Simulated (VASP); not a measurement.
# BaO (P6_3mc) in VASP: a series of runs

Runs on BaO. Level: LDA. Tasks: single point, relaxation of cell and atoms.

All numbers are computed with VASP 6.6.1; they aren't measurements. Logs are shortened: lines on timing, memory, paths and dates and some standing lists are left out, and cuts for length are marked.

**1. Starting point**

The structure is hexagonal, space group P6_3/mmc (No. 194). Conventional cell: a = 4.448 Å, b = 4.448 Å, c = 5.460 Å, α = 90.00°, β = 90.00°, γ = 120.00°. Ba (site symmetry -6m2) has 5 O at 2.57 to 2.73 Å as nearest neighbours. O (site symmetry -6m2) is surrounded by 5 Ba at 2.57 to 2.73 Å.

The cell comes from a database or a generator and needn't be the stable form of this composition.

**2. Single point, LDA**

File INCAR:

```
  PREC = Accurate
  ENCUT = 520
  EDIFF = 1E-6
  ISMEAR = 0
  SIGMA = 0.02
  LREAL = F
  LASPH = T
  NELM = 100
  ALGO = Fast
  ISIF = 2
  LWAVE = F
  LCHARG = T
  LELF = T
  LVHAR = T
  NBANDS = 24
```

File KPOINTS:

```
regular mesh
0
Gamma
  9 9 6
```

File POSCAR:

```
BaO
1.0
    4.4481736484      0.0000000000      0.0000000000
   -2.2240868242      3.8522313800      0.0000000000
    0.0000000000      0.0000000000      5.4599519773
Ba O
2 2
Direct
    0.6666666667      0.3333333333      0.4375743965
    0.3333333333      0.6666666667      0.9375743965
    0.6666666667      0.3333333333      0.9374256035
    0.3333333333      0.6666666667      0.4374256035
```

Potentials or basis: VASP PAW LDA potentials, release 64 (Ba_sv, O).

Launch:

```sh
$ cat potpaw_LDA.64/Ba_sv/POTCAR potpaw_LDA.64/O/POTCAR > POTCAR
$ mpirun -np 1 vasp_std > vasp.out
```

OUTCAR:

```text
PREC = Accurate
   ENCUT = 520
   EDIFF = 1E-6
   ISMEAR = 0
   LREAL = F
   LASPH = T
   NELM = 100
   ISIF = 2

 ion  position               nearest neighbor table
   1  0.667  0.333  0.438-   4 2.57   4 2.57   4 2.57   3 2.73   3 2.73   2 3.75   2 3.75   2 3.75
                             2 3.75   2 3.75   2 3.75
   2  0.333  0.667  0.938-   3 2.57   3 2.57   3 2.57   4 2.73   4 2.73   1 3.75   1 3.75   1 3.75
                             1 3.75   1 3.75   1 3.75
   3  0.667  0.333  0.937-   2 2.57   2 2.57   2 2.57   1 2.73   1 2.73
   4  0.333  0.667  0.437-   1 2.57   1 2.57   1 2.57   2 2.73   2 2.73

  LATTYP: Found a hexagonal cell.
 ALAT       =     4.4481736484
 C/A-ratio  =     1.2274592696

  Lattice vectors:

 A1 = (   4.4481736484,   0.0000000000,   0.0000000000)
 A2 = (  -2.2240868242,   3.8522313800,   0.0000000000)
 A3 = (   0.0000000000,   0.0000000000,   5.4599519773)

Analysis of symmetry for initial positions (statically):
=====================================================================
 Subroutine PRICEL returns:
 Original cell was already a primitive cell.

 Routine SETGRP: Setting up the symmetry group for a
 hexagonal supercell.

 Subroutine GETGRP returns: Found 12 space group operations
 (whereof  6 operations were pure point group operations)
 out of a pool of 24 trial point group operations.

The static configuration has the point symmetry C_3v.
 The point group associated with its full space group is C_6v.

Analysis of symmetry for dynamics (positions and initial velocities):
=====================================================================
 Subroutine PRICEL returns:
 Original cell was already a primitive cell.

 Routine SETGRP: Setting up the symmetry group for a
 hexagonal supercell.

 Subroutine GETGRP returns: Found 12 space group operations
 (whereof  6 operations were pure point group operations)
 out of a pool of 24 trial point group operations.

The dynamic configuration has the point symmetry C_3v.
 The point group associated with its full space group is C_6v.

 Subroutine INISYM returns: Found 12 space group operations
 (whereof  6 operations are pure point group operations),
 and found     1 'primitive' translations

----------------------------------------------------------------------------------------
[... 83 lines left out ...]
   dimension x,y,z NGXF=    72 NGYF=   72 NGZF=   84
   ions per type =               2   2
   NGX,Y,Z   is equivalent  to a cutoff of  13.45, 13.45, 12.79 a.u.
   NGXF,Y,Z  is equivalent  to a cutoff of  26.91, 26.91, 25.58 a.u.
 SYSTEM =  unknown system
   PREC   = accura    normal or accurate (medium, high low for compatibility)
   ISTART =      0    job   : 0-new  1-cont  2-samecut
   ICHARG =      2    charge: 1-file 2-atom 10-const
   ISPIN  =      1    spin polarized calculation?
   LNONCOLLINEAR =      F non collinear calculations
   LSORBIT =      F    spin-orbit coupling
   LASPH  =      T    aspherical Exc in radial PAW
   ENCUT  =  520.0 eV  38.22 Ry    6.18 a.u.   8.27  8.27 10.15*2*pi/ulx,y,z
   NELM   =    100;   NELMIN=  2; NELMDL= -5     # of ELM steps
   EDIFF  = 0.1E-05   stopping-criterion for ELM
[... 8 lines left out ...]
   TEBEG  =    0.0;   TEEND  =   0.0 temperature during run
   PSTRESS=    0.0 pullay stress
   NELECT =      32.0000    total number of electrons
   NUPDOWN=      -1.0000    fix difference up-down
   EMIN   =  10.00;   EMAX   =-10.00  energy-range for DOS
   EFERMI =   0.00;   METHOD = LEGACY
   ISMEAR =     0;   SIGMA  =   0.02  broadening in eV -4-tet -1-fermi 0-gaus
   EFERMI_NEDOS =   21; number of points for ismear=-14 and -15
   IALGO  =     68    algorithm
   IMIX   =      4    mixing-type and parameters
     AMIX     =   0.40;   BMIX     =  1.00
     AMIX_MAG =   1.60;   BMIX_MAG =  1.00
  volume/ion in A,a.u.               =      23.39       157.84
  Fermi-wavevector in a.u.,A,eV,Ry     =   1.144890  2.163529 17.834158  1.310774
  Thomas-Fermi vector in A             =   2.281581
   LORBIT       =      0    0 simple, 1 ext, 2 COOP (PROOUT), +10 PAW based schemes
   GGA     = CA    functional components
   LHFCALC =     F    Hartree Fock is set to
   AEXX    =    0.0000 exact exchange contribution
   IVDW    =     0    specifies the selected vdW correction
   LEPSILON=     F    determine dielectric tensor
   LRPA    =     F    only Hartree local field effects (RPA)
 non-spin polarized calculation
 RMM-DIIS sequential band-by-band and
 Gauss-broadening in eV      SIGMA  =   0.02
  energy-cutoff  :      520.00
  volume of cell :       93.56
 maximum number of plane-waves:      2538
 NGX is ok and might be reduce to    36
   NGX = 17   NGY = 17   NGZ = 21

 number of electron      32.0000002 magnetization

 Free energy of the ion-electron system (eV)
  ---------------------------------------------------
  ext. energy  EPLUGINS =         0.00000000
  ---------------------------------------------------
  free energy    TOTEN  =       -26.00866587 eV

  energy without entropy =      -26.00866587  energy(sigma->0) =      -26.00866587

 E-fermi :   1.2371     XC(G=0):  -9.4053

 val. band max:        1.1558001319   @ k =   0.0000   0.0000   0.0000
 cond. band min:       3.1965700537   @ k =   0.0000   0.0000   0.0000
 fundamental gap:      2.0407699218
 Fermi energy:         1.2370607747

 k-point     1 :       0.0000    0.0000    0.0000
  band No.  band energies     occupation
      1     -24.5132      2.00000
      2     -24.0869      2.00000
      3     -14.0147      2.00000
      4     -13.7373      2.00000
      5     -10.6820      2.00000
      6      -9.8290      2.00000
[... 637 lines left out ...]
     23       8.6208      0.00000
     24       9.9081      0.00000

 [... further k-points ...]
[... 5 lines left out ...]
  --------------------------------------------------------------------------------------
  -------------------------------------------------------------------------------------
  Total        1.1789226      1.1789226      1.0694907      0.0000000     -0.0000000      0.0000000
  in kB       20.1889136     20.1889137     18.3149048      0.0000000     -0.0000000      0.0000000
  external PRESSURE =      19.5642440 kB  Pullay stress =       0.0000000 kB

 VOLUME and BASIS-vectors are now :
 -----------------------------------------------------------------------------
  energy-cutoff  :      520.00
  volume of cell :       93.56
      direct lattice vectors                 reciprocal lattice vectors
     4.448173648  0.000000000  0.000000000     0.224811367  0.129794903  0.000000000
    -2.224086824  3.852231380  0.000000000     0.000000000  0.259589807  0.000000000
     0.000000000  0.000000000  5.459951977     0.000000000  0.000000000  0.183151794

 POSITION                                       TOTAL-FORCE (eV/Angst)
 -----------------------------------------------------------------------------------
      2.22409      1.28408      2.38914         0.000000     -0.000000     -0.000899
     -0.00000      2.56815      5.11911        -0.000000      0.000000     -0.000899
      2.22409      1.28408      5.11830        -0.000000      0.000000      0.000899
     -0.00000      2.56815      2.38832         0.000000     -0.000000      0.000899
 -----------------------------------------------------------------------------------
    total drift:                               -0.000000      0.000000      0.000697

  FREE ENERGIE OF THE ION-ELECTRON SYSTEM (eV)
  ---------------------------------------------------
  free  energy   TOTEN  =       -26.0086658666 eV

  energy  without entropy=      -26.0086658666  energy(sigma->0) =      -26.00866587
```

OSZICAR:

```text
N       E                     dE             d eps       ncg     rms          rms(c)
DAV:   1     0.212592546592E+03    0.21259E+03   -0.15307E+04  2304   0.121E+03
DAV:   2    -0.198112735236E+02   -0.23240E+03   -0.21652E+03  3632   0.257E+02
DAV:   3    -0.322692245614E+02   -0.12458E+02   -0.12348E+02  3008   0.633E+01
[... 11 lines left out ...]
RMM:  15    -0.260086509908E+02   -0.26974E-04   -0.27533E-04  3468   0.349E-02    0.823E-03
RMM:  16    -0.260086599372E+02   -0.89465E-05   -0.87031E-05  3045   0.201E-02    0.668E-03
RMM:  17    -0.260086643120E+02   -0.43748E-05   -0.44043E-05  2589   0.124E-02    0.879E-03
RMM:  18    -0.260086655789E+02   -0.12669E-05   -0.16368E-05  2420   0.888E-03    0.750E-03
RMM:  19    -0.260086658666E+02   -0.28778E-06   -0.80729E-06  2079   0.623E-03
   1 F= -.26008666E+02 E0= -.26008666E+02  d E =-.161032E-11
```

stdout:

```text
POSCAR found type information on POSCAR BaO
 POSCAR found :  2 types and       4 ions
 scaLAPACK will be used
 LDA part: xc-table for (Slater(with rela. corr.)+CA(PZ))
 , standard interpolation
 POSCAR, INCAR and KPOINTS ok, starting setup
 FFT: planning ... GRIDC
 FFT: planning ... GRID_SOFT
 FFT: planning ... GRID
 WAVECAR not read
 entering main loop
WARNING in EDDRMM: call to ZHEGV failed, returncode =   6  3     18
```

Wall time 68 s (1 thread of Intel Xeon 6975P-C (Granite Rapids), shared host); peak memory 0.24 GiB.

Results:

```yaml
Free_energy: -26.0087 eV
Pressure: 2.0 GPa
Band_gap_on_the_k_mesh: 2.04 eV, direct
```

Stress tensor (GPa, compression positive):
```
2.02 0.00 0.00
0.00 2.02 0.00
0.00 0.00 1.83
```

Caveat: spin-orbit coupling is left out, which moves the levels of the heavy elements; an odd mesh through Γ misses points on the zone boundary, where band edges often lie.

**3. Relaxation of cell and atoms, LDA**

File INCAR:

```
ALGO     = Fast           # electronic algorithm
EDIFF    = 1E-7           # SCF threshold, eV
EDIFFG   = -0.005         # ionic threshold
ENCUT    = 600            # plane-wave cutoff, eV
GGA      = CA             # functional
IBRION   = 2              # ionic algorithm
ISIF     = 3              # what is computed and relaxed
ISMEAR   = 0              # smearing method
LASPH    = T              # aspherical terms in the spheres
LCHARG   = F              # write CHGCAR
LREAL    = F              # projectors in reciprocal space
LWAVE    = F              # write WAVECAR
NELM     = 100            # most SCF steps
NSW      = 100            # ionic steps
PREC     = Accurate       # precision mode
SIGMA    = 0.02           # smearing width, eV
```

File KPOINTS:

```
k-points
0
Gamma
  9 9 6
```

POSCAR is that of step 2.

Potentials or basis: VASP PAW LDA potentials, release 64 (Ba_sv, O).

Launch:

```sh
$ cat potpaw_LDA.64/Ba_sv/POTCAR potpaw_LDA.64/O/POTCAR > POTCAR
$ mpirun -np 1 vasp_std > vasp.out
```

It took 4.3 min on 1 thread of Intel Xeon 6975P-C (Granite Rapids), shared host; peak memory 0.28 GiB.

The run converged. Its results:

```yaml
Free_energy: -26.0274 eV
Relaxed_volume: 24.01 Å³/atom
Relaxed_cell: a = 4.492 Å, b = 4.492 Å, c = 5.496 Å, α = 90.00°, β = 90.00°, γ = 120.00°
Space_group_after_relaxing_to_0.05_Å: P6_3/mmc (No. 194)
Energy_gained_by_relaxing: 3.7 meV/atom
Ionic_steps: 8
Pressure_after_relaxing: 0.0 GPa
Band_gap_on_the_k_mesh: 2.03 eV, direct
```

Step by step:
```csv
step,energy change (eV),largest force (eV/Å),pressure (GPa),volume (Å³)
1,0.0000,0.0008,1.89,93.56
2,-0.0110,0.0005,-0.87,97.34
3,-0.0145,0.0006,0.00,96.07
4,-0.0145,0.0006,-0.04,96.12
5,-0.0146,0.0006,-0.04,96.12
6,-0.0146,0.0006,-0.04,96.13
7,-0.0146,0.0006,-0.04,96.13
8,-0.0146,0.0005,0.02,96.04
```

Final structure:
```
Ba O
1.0
     4.49196    0.00000    0.00000
    -2.24598    3.89015    0.00000
     0.00000    0.00000    5.49623
Ba O
2 2
Direct
  0.66667 0.33333 0.43756
  0.33333 0.66667 0.93756
  0.66667 0.33333 0.93744
  0.33333 0.66667 0.43744
```

Levels at points of the mesh, in eV from the valence-band top:
```
           k point  band 12  band 13  band 14  band 15  band 16  band 17  band 18  band 19  band 20
(0.00, 0.00, 0.00)    -1.64    -1.17    -1.17    -0.52     0.00     2.03     4.56     4.56     5.57
(0.00, 0.00, 0.50)    -1.55    -1.55    -1.55    -1.47    -1.47     3.47     3.47     6.25     6.25
```

Caveat: spin-orbit coupling is left out, which moves the levels of the heavy elements; an odd mesh through Γ misses points on the zone boundary, where band edges often lie. Expect the measured gap to be larger: semilocal functionals such as LDA lack the derivative discontinuity.

**4. Single point, LDA**

File INCAR:

```
PREC = Accurate ; ENCUT = 520
EDIFF = 1E-7 ; ISMEAR = 0
SIGMA = 0.05 ; LREAL = False
LASPH = True ; NELM = 100
ALGO = Normal ; ISIF = 2
LWAVE = False ; LCHARG = False
GGA = CA ; NBANDS = 24
```

File KPOINTS:

```
Automatic mesh
0
Gamma
  9 9 6
```

POSCAR is that of step 3.

Launch:

```sh
$ cat potpaw_LDA.64/Ba_sv/POTCAR potpaw_LDA.64/O/POTCAR > POTCAR
$ mpirun -np 1 vasp_std > vasp.out
```

Wall time 61 s (1 thread of Intel Xeon 6975P-C (Granite Rapids), shared host); peak memory 0.25 GiB.

It converged, with:

| Quantity | Value |
| --- | --- |
| Free energy | -26.0087 eV |
| Pressure | 2.0 GPa |
| Band gap on the k mesh | 2.04 eV, direct |

Stress tensor (GPa, compression positive):
```
2.04 0.00 0.00
0.00 2.04 0.00
0.00 0.00 1.85
```

Levels at points of the mesh, in eV from the valence-band top:
| k point | band 13 | band 14 | band 15 | band 16 | band 17 | band 18 | band 19 | band 20 |
| --- | --- | --- | --- | --- | --- | --- | --- | --- |
| (0.00, 0.00, 0.00) | -1.25 | -1.25 | -0.59 | 0.00 | 2.04 | 4.56 | 4.56 | 5.63 |
| (0.00, 0.00, 0.50) | -1.64 | -1.64 | -1.55 | -1.55 | 3.49 | 3.49 | 6.30 | 6.30 |

Caveat: spin-orbit coupling is left out, which moves the levels of the heavy elements; an odd mesh through Γ misses points on the zone boundary, where band edges often lie.

**5. Summary**

```csv
task,cell,cutoff (eV),smearing,gap on the mesh (eV),pressure (GPa)
single point,as given,520,gaussian 0.02 eV,2.04,2.0
relaxation of cell and atoms,relaxed,600,gaussian 0.02 eV,2.03,0.0
single point,as given,520,gaussian 0.05 eV,2.04,2.0
```

Alike in all rows: level LDA; potentials or basis VASP PAW LDA potentials, release 64 (Ba_sv, O); no spin polarisation; k mesh 9 × 9 × 6.

Caveats: spin-orbit coupling is left out, which moves the levels of the heavy elements; an odd mesh through Γ misses points on the zone boundary, where band edges often lie.

Total energies depend on the potentials used, so only differences within one code and one set of settings carry meaning.
